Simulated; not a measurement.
## SiO2: comparing deformations

Level of theory: DFT r2SCAN, scalar-relativistic, plane waves, PAW. The runs took a 500 eV cutoff, a Γ-centred 6×6×8 mesh and Gaussian smearing (0.05 eV). No spin polarisation. Energies are free energies at this smearing, counted from the undisturbed cell; pressure is positive in compression.

The starting cell (relaxed at this level; this rutile-type form isn't the usual structure):

```
Si O
1.0
     4.18541    0.00000    0.00000
     0.00000    4.18541    0.00000
     0.00000    0.00000    2.66874
Si O
2 4
Direct
  0.50000 0.50000 0.50000
  0.00000 0.00000 0.00000
  0.69389 0.69389 0.00000
  0.19389 0.80611 0.50000
  0.30611 0.30611 0.00000
  0.80611 0.19389 0.50000
```

The cell is strained by ε times a Voigt pattern (xx, yy, zz, yz, xz, xy; engineering shear) with fractional coordinates fixed. τ = (1/V0) dE/dε comes from the stress tensor. Of each scan, only the three points used here are listed.

| pattern | ε | τ (GPa) |
| --- | --- | --- |
| (0, 0, 0, 0, 1, 0) | -0.0125 | -3.26 |
| (0, 0, 0, 0, 1, 0) | 0.0000 | 0.00 |
| (0, 0, 0, 0, 1, 0) | 0.0125 | 3.26 |
| (0, 1, 0, 0, 0, 0) | -0.0100 | -5.67 |
| (0, 1, 0, 0, 0, 0) | 0.0000 | 0.02 |
| (0, 1, 0, 0, 0, 0) | 0.0100 | 5.46 |

Question: Which constants do the scans give, and which deformation costs least for the same size of strain tensor?

Answer: The slope dτ/dε at zero (parabola through three points) is pᵀCp: (0, 0, 0, 0, 1, 0) gives C55 = 261 GPa; (0, 1, 0, 0, 0, 0) gives C22 = 556 GPa. The size of the strain tensor, ε:ε, is ε² times 0.5, 1.0. Per unit of it the stiffnesses are 522, 556 GPa, so (0, 0, 0, 0, 1, 0) is the softest of these: at ε:ε = (1 %)² the quadratic term costs 1.27 meV/atom against 1.35 for the stiffest. These are clamped-ion values.

Forces appear on the atoms along this scan, and letting them relax would lower the energy and soften the response.

Timing: 18 of the runs behind this (r2SCAN single point; inputs of 6 atoms) needed 4.6 to 6.8 s of wall time each (median 6.2 s), on 1 to 2 threads of Intel Xeon 6975P-C (Granite Rapids) or virtual AMD Turin (Zen 5). Launch command of the longest: `dft run input.yaml --threads 1 --pin off --max-ram 2560MiB --backend cpu --events-out ev --progress --plain --runs-dir out`. The hosts were shared, and the program was a development build.
